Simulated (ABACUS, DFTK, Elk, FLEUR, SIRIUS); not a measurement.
**AuIn2: energy against volume and a worked fit**

It takes space group Fm-3m (No. 225, cubic). Conventional cell: a = 6.502 Å, b = 6.502 Å, c = 6.502 Å, α = 90.00°, β = 90.00°, γ = 90.00°. Around Au (site symmetry m-3m) lie 8 In at 2.82 Å. Around In (site symmetry -43m) lie 4 Au at 2.82 Å.

The cell was scaled at fixed shape and fractions and run with SIRIUS, PseudoDojo 0.4.1 PBEsol standard (scalar relativistic), cutoff 1054 eV; PBEsol, k mesh 7 × 7 × 7 on the cell of 3 atoms, fermi-dirac occupations of 0.05 eV, no spin polarisation, no spin-orbit coupling. Energies are those that the program minimises, any entropy of the smearing included. For a metal such a mesh isn't converged to the digits shown.

```csv
V (Å³/atom),energy over the lowest row (meV/atom)
21.5322,38.81
21.9903,21.50
22.4484,9.78
22.9065,2.88
23.3647,0.00
23.8228,?
24.2809,4.55
```

Task: Fit the third-order Birch-Murnaghan form, give V0, B0 and B′, and predict the energy left open.

Result: With y = (V0/V)^(2/3), E = E0 + (9 V0 B0/16) [(y - 1)³ B′ + (y - 1)² (6 - 4y)]. Least squares through the rows shown give V0 = 23.4899 Å³/atom, E0 = -0.10 meV, B0 = 60.95 GPa (1 eV/Å³ = 160.218 GPa) and B′ = 6.84, with a largest miss of 0.04 meV. At V = 23.8228 the form with these constants gives 0.76 meV; the run gave 0.65 meV an atom. Other set-ups at this level, from all their volumes (Å³/atom, GPa): ABACUS, PseudoDojo NC SR 0.4.1 PBEsol standard, plane waves: V0 23.492, B0 61.3; DFTK, PseudoDojo SR PBEsol 0.4.1 standard (PBEsol): V0 23.491, B0 61.31; Elk, all-electron APW+lo, large basis: V0 23.435, B0 61.58; FLEUR, all-electron, FLAPW: V0 23.447, B0 61.1.

Wall time of the runs with 3 atoms in the input, where recorded: PBEsol equation of state in Elk, 4.4 min on 8 threads. They ran on various AMD EPYC and Intel Xeon processors. Each time covers all that its run computed. The hosts were shared, so the times are rough.
